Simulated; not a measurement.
# PbI2 (P-3m1): notebook

The runs below take PbI2 through relaxation of cell and atoms, with PBEsol.

Everything below comes from runs of the program. Logs are shortened: lines on timing, memory, paths and dates and some standing lists are left out, and cuts for length are marked.

### 1 The structure

The structure is trigonal, space group P-3m1 (No. 164). The conventional cell has a = 4.555 Å, b = 4.555 Å, c = 6.977 Å, α = 90.00°, β = 90.00°, γ = 120.00°. Around Pb (site symmetry -3m) lie 6 I at 3.21 Å. I (site symmetry 3m) has 3 Pb at 3.21 Å as nearest neighbours.

### 2 Relaxation of cell and atoms, PBEsol

Input file input.yaml:

```yaml
crystal:
  lattice:
    - [4.555, 0.0, 0.0]
    - [-2.2775, 3.9447457142, 0.0]
    - [0.0, 0.0, 6.977]
  atoms:
    - { symbol: Pb, position: [0.0, 0.0, 0.0] }
    - { symbol: I, position: [0.6666666667, 0.3333333333, 0.735] }
    - { symbol: I, position: [0.3333333333, 0.6666666667, 0.265] }
kpoints:
  mp_grid: { grid: [7, 7, 4] }
scf:
  occupations: { method: fermi_dirac, width: 0.05 }
hamiltonian:
  xc: pbesol
  pseudopotentials: { kind: all_electron, lapw: { basis_error: 0.002 } }
output:
  forces: true
  stress: true
relax:
  f_tol: 0.01
  max_steps: 60
  cell: {}
```

Potentials or basis: all-electron LAPW, scalar-relativistic.

Started as:

```
dft run input.yaml --threads 2 --pin off --max-ram 8192MiB --backend cpu --events-out ev --progress --plain --runs-dir out
```

Output:

```text
Warning: RAYON_NUM_THREADS=2 ignored (pool sized by the plan → 2); use --threads N
The last accepted step is kept in <dir> (removed where the run ends without a failure and the disk answers)
LAPW: plane waves up to 6.829 Å⁻¹, error target 2.0e-3 eV per atom; small_component_spin mean_spin; I in spheres of 1.513 Å, 25 of its electrons in bands, Dirac shells []; Pb in spheres of 1.605 Å, 36 of its electrons in bands, Dirac shells [] (how accurate: hamiltonian.pseudopotentials.lapw.basis_error, Limitations)
Engine: dft, aarch64-unknown-linux-gnu
Pseudopotentials: kind: all_electron
Pseudopotential: Pb, LAPW, valence charge 36, lapw/all_electron/scalar/gaussian/Pb, Koelling and Harmon's equation, gaussian nucleus
Pseudopotential: I, LAPW, valence charge 25, lapw/all_electron/scalar/gaussian/I, Koelling and Harmon's equation, gaussian nucleus
Functional definition: PBEsol
  exchange = pbesol_x
  correlation = pbesol_c
Crystal: 3 atoms, lattice volume = 125.365 Å³
Basis set: ecut = 177.6753200194379 eV, 651 PW (Γ), exchange–correlation at level 2
Bands: 52, of which v1, the nominal top of the filled ones, is band 43 counted from 1 (42 counted from 0)
Symmetry: 12 space group operations
Space group: P-3m1 (ITA 164), of the structure as read, at distance tolerance 5.0e-5 Å
k-points: 28 of 196
Non-local potential: Pb, projectors of the file, none
Non-local potential: I, projectors of the file, none
Initial density: superposition of atomic densities (chi_scale 0.1, normalization cell, long waves kept (reshape's long-wave potential 0.13 eV rms))
Initial wavefunctions: plane waves of lowest kinetic energy (no species holds an atomic orbital)
Functional: x = pbesol(κ = 0.804, μ = 0.12345679012345678), c = pbesol(β = 0.046)
iter 1 solved again at ethr=6.49e-4 eV; its pass at ethr=1.00e-1 eV (dr2=5.58e-1 eV) is discarded
SCF iter   1: F=—  HF=-955039.735708 eV  |F-HF|=—  |Δ(HF+E_count)|=         —  Δρ=1.20e-2  dr2=5.58e-1  ethr=6.49e-4  ⟨swp⟩=2.4  Hψ=9078  notcnv=0
preconditioner: auto → Resta (q_TF=auto, 2.562 Å⁻¹)  ε∞=2.4  [insulator: Δε(μ)=2.399 eV  Ē_g=14.921 eV  σ=0.050 eV  W_gap=1.00  n_scr=34 (ndim 8)  ℏωp=17.5 eV  f_vac=0.245  D(μ)=0.00/eV (n_scr^D=0)  ε∞_Penn≈2.4]
SCF iter   2: F=—  HF=-955039.582484 eV  |F-HF|=—  |Δ(HF+E_count)|=   1.53e-1  Δρ=5.41e-3  dr2=6.93e-2  ethr=6.48e-4  ⟨swp⟩=2.8  Hψ=4538  notcnv=0
SCF iter   3: F=—  HF=-955039.576485 eV  |F-HF|=—  |Δ(HF+E_count)|=   6.00e-3  Δρ=2.66e-3  dr2=1.79e-2  ethr=8.06e-5  ⟨swp⟩=2.0  Hψ=4256  notcnv=0
iter 4 solved again at ethr=8.04e-7 eV; its pass at ethr=2.09e-5 eV (dr2=6.91e-4 eV) is discarded
SCF iter   4: F=—  HF=-955039.577388 eV  |F-HF|=—  |Δ(HF+E_count)|=   9.02e-4  Δρ=5.45e-4  dr2=6.93e-4  ethr=8.04e-7  ⟨swp⟩=2.0  Hψ=7225  notcnv=0
SCF iter   5: F=—  HF=-955039.577336 eV  |F-HF|=—  |Δ(HF+E_count)|=   5.12e-5  Δρ=9.94e-5  dr2=1.41e-5  ethr=8.04e-7  ⟨swp⟩=2.0  Hψ=4257  notcnv=0
SCF iter   6: F=—  HF=-955039.577338 eV  |F-HF|=—  |Δ(HF+E_count)|=   1.97e-6  Δρ=4.35e-5  dr2=4.09e-6  ethr=1.64e-8  ⟨swp⟩=3.0  Hψ=4418  notcnv=0
SCF iter   7: F=—  HF=-955039.577341 eV  |F-HF|=—  |Δ(HF+E_count)|=   2.46e-6  Δρ=1.79e-5  dr2=6.16e-7  ethr=4.76e-9  ⟨swp⟩=3.0  Hψ=4382  notcnv=0
SCF iter   8: F=-955039.577343 eV  HF=-955039.577343 eV  |F-HF|=1.10e-7  |Δ(HF+E_count)|=   1.91e-6  Δρ=5.49e-6  dr2=7.75e-8  ethr=7.16e-10  ⟨swp⟩=3.0  Hψ=4487  notcnv=0
SCF 1 converged in 8 iterations: F = -955039.577343 eV  dr2 = 7.75e-8
relax step   1: F+E_penalty+E_count = -955039.57734281 eV  Δ(F+E_penalty+E_count) = +0.000e0 eV  max|allowed force component| = 9.370e-3 eV/Å  Δτ_max = 0.0000 Å  P = +0.065 GPa  Ω = 125.365 Å³  (8 SCF iters, accepted)
Crystal: 3 atoms, lattice volume = 125.727 Å³
Basis set: ecut = 177.33438114324164 eV, 651 PW (Γ), exchange–correlation at level 2
Initial density: handed on by an earlier stage of this run
Initial wavefunctions: those handed on with the density
iter 1 solved again at ethr=5.39e-8 eV; its pass at ethr=1.00e-1 eV (dr2=4.63e-5 eV) is discarded
SCF iter   1: F=—  HF=-955039.577672 eV  |F-HF|=—  |Δ(HF+E_count)|=         —  Δρ=6.01e-5  dr2=1.17e-5  ethr=5.39e-8  ⟨swp⟩=5.1  Hψ=8453  notcnv=0
preconditioner: auto → Resta (q_TF=auto, 2.561 Å⁻¹)  ε∞=2.3  [insulator: Δε(μ)=2.126 eV  Ē_g=15.108 eV  σ=0.050 eV  W_gap=1.00  n_scr=34 (ndim 8)  ℏωp=17.5 eV  f_vac=0.260  D(μ)=0.00/eV (n_scr^D=0)  ε∞_Penn≈2.3]
SCF iter   2: F=—  HF=-955039.577669 eV  |F-HF|=—  |Δ(HF+E_count)|=   3.12e-6  Δρ=3.04e-5  dr2=2.33e-6  ethr=1.36e-8  ⟨swp⟩=2.0  Hψ=4256  notcnv=0
SCF iter   3: F=—  HF=-955039.577669 eV  |F-HF|=—  |Δ(HF+E_count)|=   3.77e-8  Δρ=1.45e-5  dr2=5.74e-7  ethr=2.71e-9  ⟨swp⟩=2.0  Hψ=4256  notcnv=0
iter 4 solved again at ethr=4.96e-11 eV; its pass at ethr=6.67e-10 eV (dr2=4.27e-8 eV) is discarded
SCF iter   4: F=-955039.577669 eV  HF=-955039.577669 eV  |F-HF|=2.33e-9  |Δ(HF+E_count)|=   1.36e-7  Δρ=4.11e-6  dr2=4.26e-8  ethr=4.96e-11  ⟨swp⟩=2.0  Hψ=7328  notcnv=0
SCF 2 converged in 4 iterations: F = -955039.577669 eV  dr2 = 4.26e-8
relax step   2: F+E_penalty+E_count = -955039.57766868 eV  Δ(F+E_penalty+E_count) = -3.259e-4 eV  max|allowed force component| = 1.041e-4 eV/Å  Δτ_max = 0.0023 Å  P = +0.016 GPa  Ω = 125.727 Å³  (4 SCF iters, accepted)
Crystal: 3 atoms, lattice volume = 126.492 Å³
Basis set: ecut = 176.61794595866056 eV, 651 PW (Γ), exchange–correlation at level 2
iter 1 solved again at ethr=5.54e-8 eV; its pass at ethr=1.00e-1 eV (dr2=4.76e-5 eV) is discarded
SCF iter   1: F=—  HF=-955039.578017 eV  |F-HF|=—  |Δ(HF+E_count)|=         —  Δρ=1.27e-4  dr2=4.05e-5  ethr=5.54e-8  ⟨swp⟩=5.2  Hψ=8936  notcnv=0
preconditioner: auto → Resta (q_TF=auto, 2.558 Å⁻¹)  ε∞=2.3  [insulator: Δε(μ)=2.153 eV  Ē_g=15.099 eV  σ=0.050 eV  W_gap=1.00  n_scr=34 (ndim 8)  ℏωp=17.5 eV  f_vac=0.267  D(μ)=0.00/eV (n_scr^D=0)  ε∞_Penn≈2.3]
SCF iter   2: F=—  HF=-955039.578011 eV  |F-HF|=—  |Δ(HF+E_count)|=   5.94e-6  Δρ=6.32e-5  dr2=9.65e-6  ethr=4.71e-8  ⟨swp⟩=2.0  Hψ=4256  notcnv=0
SCF iter   3: F=—  HF=-955039.578013 eV  |F-HF|=—  |Δ(HF+E_count)|=   2.20e-6  Δρ=2.68e-5  dr2=1.73e-6  ethr=1.12e-8  ⟨swp⟩=2.9  Hψ=4297  notcnv=0
iter 4 solved again at ethr=1.11e-10 eV; its pass at ethr=2.01e-9 eV (dr2=9.53e-8 eV) is discarded
SCF iter   4: F=—  HF=-955039.578014 eV  |F-HF|=—  |Δ(HF+E_count)|=   1.00e-6  Δρ=6.41e-6  dr2=9.53e-8  ethr=1.11e-10  ⟨swp⟩=2.0  Hψ=7401  notcnv=0
SCF iter   5: F=-955039.578014 eV  HF=-955039.578014 eV  |F-HF|=8.85e-9  |Δ(HF+E_count)|=   2.35e-8  Δρ=2.28e-6  dr2=1.78e-8  ethr=1.11e-10  ⟨swp⟩=3.0  Hψ=4457  notcnv=0
SCF 3 converged in 5 iterations: F = -955039.578014 eV  dr2 = 1.78e-8
relax step   3: F+E_penalty+E_count = -955039.57801430 eV  Δ(F+E_penalty+E_count) = -3.456e-4 eV  max|allowed force component| = 1.565e-3 eV/Å  Δτ_max = 0.0101 Å  P = -0.019 GPa  Ω = 126.492 Å³  (5 SCF iters, accepted)
Basis set: ecut = 176.61794595866056 eV, 675 PW (Γ), exchange–correlation at level 2
iter 1 solved again at ethr=2.50e-11 eV; its pass at ethr=1.00e-1 eV (dr2=2.15e-8 eV) is discarded
SCF iter   1: F=—  HF=-955039.578031 eV  |F-HF|=—  |Δ(HF+E_count)|=         —  Δρ=3.81e-6  dr2=1.99e-8  ethr=2.50e-11  ⟨swp⟩=6.1  Hψ=10845  notcnv=0  reapply=19
SCF iter   2: F=-955039.578030 eV  HF=-955039.578030 eV  |F-HF|=8.10e-8  |Δ(HF+E_count)|=   2.68e-7  Δρ=2.04e-6  dr2=3.69e-9  ethr=2.31e-11  ⟨swp⟩=3.0  Hψ=4406  notcnv=0
SCF 4 converged in 2 iterations: F = -955039.578030 eV  dr2 = 3.69e-9
relax step   4: F+E_penalty+E_count = -955039.57803042 eV  Δ(F+E_penalty+E_count) = -1.612e-5 eV  max|allowed force component| = 1.604e-3 eV/Å  Δτ_max = 0.0000 Å  P = -0.019 GPa  Ω = 126.492 Å³  stress off target by 2.91e-2 GPa  SCF on the basis re-selected at this cell (its energy is not comparable with the rows above)  (2 SCF iters)
basis re-selected at this cell: Δ(F+E_penalty+E_count) = -1.612e-5 eV, ΔP = -0.000 GPa vs the last step (what re-selecting the basis moved, after the strain that the cell walked since its last selection, with what the two solves' SCF thresholds leave and, on support functions, any second-order correction that the steps lacked; it is no measure of the basis error at this ecutwfc). This SCF's stress stands 2.91e-2 GPa from its target on what of the cell is left free (relax.cell.stress_tol is 5.00e-2 GPa) and its largest allowed force component is 1.60e-3 eV/Å (relax.f_tol is 1.00e-2 eV/Å): within both
SCF converged after 2 iterations
Free energy (F): -955039.578030 eV
Harris-Foulkes:  -955039.578030 eV  (|F-HF|=8.10e-8)
Internal energy: -955039.578030 eV  (E = F + TS)
E sigma→0 (E₀):  -955039.578030 eV
Fermi energy:    8.164316 eV
--- Per-component energies (eV) ---
  E_band       = -5205.695306
  E_kinetic    = 1064419.848443
  E_xc         = -20144.305770
  E_electrostatic = -1999315.120703  (all electrons and nuclei)
  E_smearing   = -0.000000  (= −TS)
  E_closure    = 0.000000  (closes the sum)
  E_atoms      = -955030.282256  (free atoms, spherical and without spin; not in F)
  Σ components = -955039.578030   (vs F -955039.578030, Δ=0.00e0)
  Basis errors (estimates in eV, not in F): energy 8.2e-4 per atom: plane waves 7.8e-4 (4.4e-4 summed), levels above the bands 1.9e-67, relativity 5.2e-8, radial functions 3.9e-5, core shells 1.8e-8; eigenvalues (radial functions only) 2.6e-5; not estimated: angular momenta, meshes, grids; target (lapw.basis_error) 2.0e-3; muffin-tin radii I 1.518 Å, Pb 1.610 Å
--- Forces (eV/Å), atoms counted from 1 ---
  atom   1  Pb     0.00000000    -0.00000000     0.00000000
  atom   2  I      0.00000000     0.00000000     0.00160408
  atom   3  I      0.00000000    -0.00000000    -0.00160408
  max |Σ_I F_I| component: 2.62e-31 eV/Å
--- Stress (GPa, compression-positive) ---
       -0.029071       0.000000      -0.000000
        0.000000      -0.029071      -0.000000
       -0.000000      -0.000000       0.000307
  P = ⅓ Tr σ = -0.0193 GPa (-0.193 kbar)
--- Relaxed structure (3 steps of the walk, 3 accepted, 1 SCFs on fresh bases) ---
  F+E_penalty+E_count = -955039.57803042 eV   max|allowed force component| = 1.604e-3 eV/Å   (the final SCF, on the basis selected at the relaxed cell)
  cell:  # Å, volume = 126.4924 Å³
    - [4.547585424115284, -1.5892216658550474e-32, 1.7528180138107142e-33]
    - [-2.273792712057642, 3.9383245031636664, -4.716130260597406e-34]
    - [2.6848323342297345e-33, 7.159552891279293e-34, 7.062722925271008]
  atoms:
    - { symbol: Pb, position: [5.312588330017519e-34, -1.6952313877267117e-34, 0.0] }
    - { symbol: I, position: [0.6666666666666666, 0.3333333333333333, 0.7367826927645967] }
    - { symbol: I, position: [0.3333333333333333, 0.6666666666666666, 0.2632173072354032] }
```

It took 26 s on 2 threads of Arm Neoverse V1, shared host; peak memory 0.39 GiB.

What came out:

- Free energy: -955039.5780 eV
- Relaxed volume: 42.16 Å³/atom
- Relaxed cell: a = 4.548 Å, b = 4.548 Å, c = 7.063 Å, α = 90.00°, β = 90.00°, γ = 120.00°
- Space group after relaxing (to 0.05 Å): P-3m1 (No. 164)
- Energy gained by relaxing: 0.2 meV/atom
- Ionic steps: 4
- Pressure after relaxing: 0.0 GPa
- Band gap on the k mesh: 2.15 eV

Step by step:
```
step  energy change (eV)  largest force (eV/Å)  volume (Å³)
   1              0.0000                0.0094       125.36
   2             -0.0003                0.0001       125.73
   3             -0.0007                0.0016       126.49
   4             -0.0007                0.0016       126.49
```

Final structure:
```
CELL_PARAMETERS angstrom
4.54759 0.00000 0.00000
-2.27379 3.93832 0.00000
0.00000 0.00000 7.06272
ATOMIC_POSITIONS crystal
Pb 0.00000 0.00000 0.00000
I 0.66667 0.33333 0.73678
I 0.33333 0.66667 0.26322
```

Caveat: spin-orbit coupling is left out, which as a rule narrows the gap of such compounds by several tenths of an eV; an odd mesh through Γ misses points on the zone boundary, where band edges often lie; this functional lacks dispersion, which binds the layers, so the pressure and a relaxed spacing across them are unreliable.

### 3 Relaxation of cell and atoms, PBEsol, target pressure 5 GPa, at which the enthalpy is minimised

Edit input.yaml of step 2 so:

```diff
@@ -22,2 +22,2 @@
   max_steps: 60
-  cell: {}
+  cell: { p_target: 5 }
```

Potentials or basis: all-electron LAPW, scalar-relativistic.

Started as:

```
dft run input.yaml --threads 2 --pin off --max-ram 8192MiB --backend cpu --events-out ev --progress --plain --runs-dir out
```

Wall time 49 s (2 threads of Arm Neoverse V1, shared host); peak memory 0.39 GiB.

The run converged. Its results:

- Free energy: -955039.2990 eV
- Relaxed volume: 34.10 Å³/atom
- Relaxed cell: a = 4.227 Å, b = 4.227 Å, c = 6.610 Å, α = 90.00°, β = 90.00°, γ = 120.00°
- Space group after relaxing (to 0.05 Å): P-3m1 (No. 164)
- Energy change on relaxing (the enthalpy is what falls): +92.8 meV/atom
- Ionic steps: 7
- Pressure after relaxing: 5.0 GPa
- Band gap on the k mesh: 1.70 eV

The path:
| step | energy change (eV) | largest force (eV/Å) | volume (Å³) |
| --- | --- | --- | --- |
| 1 | 0.0000 | 0.0094 | 125.36 |
| 2 | 0.1219 | 0.0879 | 108.86 |
| 3 | 0.4402 | 0.3473 | 98.49 |
| 4 | 0.2547 | 0.0800 | 103.13 |
| 5 | 0.2682 | 0.0049 | 102.63 |
| 6 | 0.2784 | 0.0011 | 102.29 |
| 7 | 0.2783 | 0.0011 | 102.29 |

Final structure:
```
Pb I
1.0
     4.22716    0.00000    0.00000
    -2.11358    3.66083    0.00000
     0.00000    0.00000    6.61008
Pb I
1 2
Direct
  0.00000 0.00000 0.00000
  0.66667 0.33333 0.70543
  0.33333 0.66667 0.29457
```

Caveat: the volume moved by over 15 %; spin-orbit coupling is left out, which as a rule narrows the gap of such compounds by several tenths of an eV; an odd mesh through Γ misses points on the zone boundary, where band edges often lie; this functional lacks dispersion, which binds the layers, so the pressure and a relaxed spacing across them are unreliable.

### 4 Relaxation of cell and atoms, PBEsol, target pressure 10 GPa, at which the enthalpy is minimised

Edit input.yaml of step 3 so:

```diff
@@ -22,2 +22,2 @@
   max_steps: 60
-  cell: { p_target: 5 }
+  cell: { p_target: 10 }
```

Potentials or basis: all-electron LAPW, scalar-relativistic.

Started as:

```
dft run input.yaml --threads 2 --pin off --max-ram 8192MiB --backend cpu --events-out ev --progress --plain --runs-dir out
```

Output:

```text
Warning: RAYON_NUM_THREADS=2 ignored (pool sized by the plan → 2); use --threads N
[... 1 set-up line as earlier in the session ...]
LAPW: plane waves up to 6.829 Å⁻¹, error target 2.0e-3 eV per atom; small_component_spin mean_spin; I in spheres of 1.513 Å, 25 of its electrons in bands, Dirac shells []; Pb in spheres of 1.605 Å, 36 of its electrons in bands, Dirac shells [] (how accurate: hamiltonian.pseudopotentials.lapw.basis_error, Limitations)
[... 7 set-up lines as earlier in the session ...]
Crystal: 3 atoms, lattice volume = 125.365 Å³
Basis set: ecut = 177.6753200194379 eV, 651 PW (Γ), exchange–correlation at level 2
Bands: 52, of which v1, the nominal top of the filled ones, is band 43 counted from 1 (42 counted from 0)
[... 2 set-up lines as earlier in the session ...]
k-points: 28 of 196
[... 5 set-up lines as earlier in the session ...]
iter 1 solved again at ethr=6.49e-4 eV; its pass at ethr=1.00e-1 eV (dr2=5.58e-1 eV) is discarded
SCF iter   1: F=—  HF=-955039.735708 eV  |F-HF|=—  |Δ(HF+E_count)|=         —  Δρ=1.20e-2  dr2=5.58e-1  ethr=6.49e-4  ⟨swp⟩=2.4  Hψ=9078  notcnv=0
[... 88 lines left out ...]
Free energy (F): -955038.848254 eV
Harris-Foulkes:  -955038.848254 eV  (|F-HF|=3.11e-7)
Internal energy: -955038.848219 eV  (E = F + TS)
E sigma→0 (E₀):  -955038.848237 eV
Entropy (-TS):   -0.000035 eV (-0.012 meV/atom)
Fermi energy:    13.818649 eV
--- Per-component energies (eV) ---
  E_band       = -4791.179108
  E_kinetic    = 1064436.410274
  E_xc         = -20148.664446
  E_electrostatic = -1999326.594047  (all electrons and nuclei)
  E_smearing   = -0.000035  (= −TS)
  E_closure    = 0.000000  (closes the sum)
  E_atoms      = -955030.282256  (free atoms, spherical and without spin; not in F)
  Σ components = -955038.848254   (vs F -955038.848254, Δ=0.00e0)
  Basis errors (estimates in eV, not in F): energy 1.5e-3 per atom: plane waves 1.4e-3 (8.3e-4 summed), levels above the bands 3.0e-63, relativity 4.3e-8, radial functions 4.5e-5, core shells 4.7e-7; eigenvalues (radial functions only) 3.4e-5; not estimated: angular momenta, meshes, grids; target (lapw.basis_error) 2.0e-3; muffin-tin radii I 1.367 Å, Pb 1.450 Å
--- Forces (eV/Å), atoms counted from 1 ---
  atom   1  Pb     0.00000000     0.00000000     0.00000000
  atom   2  I      0.00000000     0.00000000    -0.00052176
  atom   3  I     -0.00000000    -0.00000000     0.00052176
  max |Σ_I F_I| component: 2.63e-31 eV/Å
--- Stress (GPa, compression-positive) ---
        9.964959       0.000000       0.000000
       -0.000000       9.964959       0.000000
        0.000000       0.000000      10.017564
  P = ⅓ Tr σ = 9.9825 GPa (99.825 kbar)
--- Relaxed structure (6 steps of the walk, 6 accepted, 1 SCFs on fresh bases) ---
  F+E_penalty+E_count = -955038.84825418 eV   max|allowed force component| = 5.218e-4 eV/Å   (the final SCF, on the basis selected at the relaxed cell)
  cell:  # Å, volume = 92.3669 Å³
    - [4.015605246194024, 7.011272055242855e-33, 4.6741813701619025e-34]
    - [-2.007802623097012, 3.4776161547740903, -6.0020517955581295e-33]
    - [7.159552891279288e-34, -1.0202362870072991e-32, 6.614299483987724]
  atoms:
    - { symbol: Pb, position: [3.499252184975318e-34, -1.4239943656904357e-35, 1.9890766529761298e-18] }
    - { symbol: I, position: [0.6666666666666666, 0.3333333333333332, 0.696473608832508] }
    - { symbol: I, position: [0.3333333333333332, 0.6666666666666664, 0.30352639116749197] }
```

Run time: 50 s. Hardware: 2 threads of Arm Neoverse V1, shared host; peak memory 0.39 GiB.

What came out:

```yaml
Free_energy: -955038.8483 eV
Relaxed_volume: 30.79 Å³/atom
Relaxed_cell: a = 4.016 Å, b = 4.016 Å, c = 6.614 Å, α = 90.00°, β = 90.00°, γ = 120.00°
Space_group_after_relaxing_to_0.05_Å: P-3m1 (No. 164)
Energy_change_on_relaxing_the_enthalpy_is_what_falls: +243.0 meV/atom
Ionic_steps: 7
Pressure_after_relaxing: 10.0 GPa
Band_gap_on_the_k_mesh: 0.63 eV
```

The path:
| step | energy change (eV) | largest force (eV/Å) | volume (Å³) |
| --- | --- | --- | --- |
| 1 | 0.0000 | 0.0094 | 125.36 |
| 2 | 0.1599 | 0.3989 | 108.19 |
| 3 | 0.6973 | 0.1527 | 93.36 |
| 4 | 0.6769 | 0.0382 | 93.35 |
| 5 | 0.7578 | 0.0052 | 91.92 |
| 6 | 0.7294 | 0.0005 | 92.37 |
| 7 | 0.7291 | 0.0005 | 92.37 |

Final structure:
```cif
data_structure
_symmetry_space_group_name_H-M 'P 1'
_symmetry_Int_Tables_number 1
_cell_length_a 4.0156
_cell_length_b 4.0156
_cell_length_c 6.6143
_cell_angle_alpha 90.000
_cell_angle_beta 90.000
_cell_angle_gamma 120.000
_cell_volume 92.37
loop_
_atom_site_label
_atom_site_type_symbol
_atom_site_fract_x
_atom_site_fract_y
_atom_site_fract_z
_atom_site_occupancy
Pb1 Pb 0.00000 0.00000 0.00000 1
I1 I 0.66667 0.33333 0.69647 1
I2 I 0.33333 0.66667 0.30353 1
```

Caveat: the volume moved by over 15 %; spin-orbit coupling is left out, which as a rule narrows the gap of such compounds by several tenths of an eV; an odd mesh through Γ misses points on the zone boundary, where band edges often lie; this functional lacks dispersion, which binds the layers, so the pressure and a relaxed spacing across them are unreliable.

### 5 Overview

```csv
cell,gap on the mesh (eV),pressure (GPa)
relaxed,2.15,0.0
relaxed to 5 GPa,1.70,5.0
relaxed to 10 GPa,0.63,10.0
```

Alike in all rows: task relaxation of cell and atoms; level PBEsol; potentials or basis all-electron LAPW, scalar-relativistic; no spin polarisation; k mesh 7 × 7 × 4; smearing fermi-dirac 0.05 eV; basis error allowed 0.002 eV/atom.

Caveats: spin-orbit coupling is left out, which as a rule narrows the gap of such compounds by several tenths of an eV; an odd mesh through Γ misses points on the zone boundary, where band edges often lie; this functional lacks dispersion, which binds the layers, so the pressure and a relaxed spacing across them are unreliable; the volume moved by over 15 % (some runs).

Compare energies only between runs with the same functional and basis.
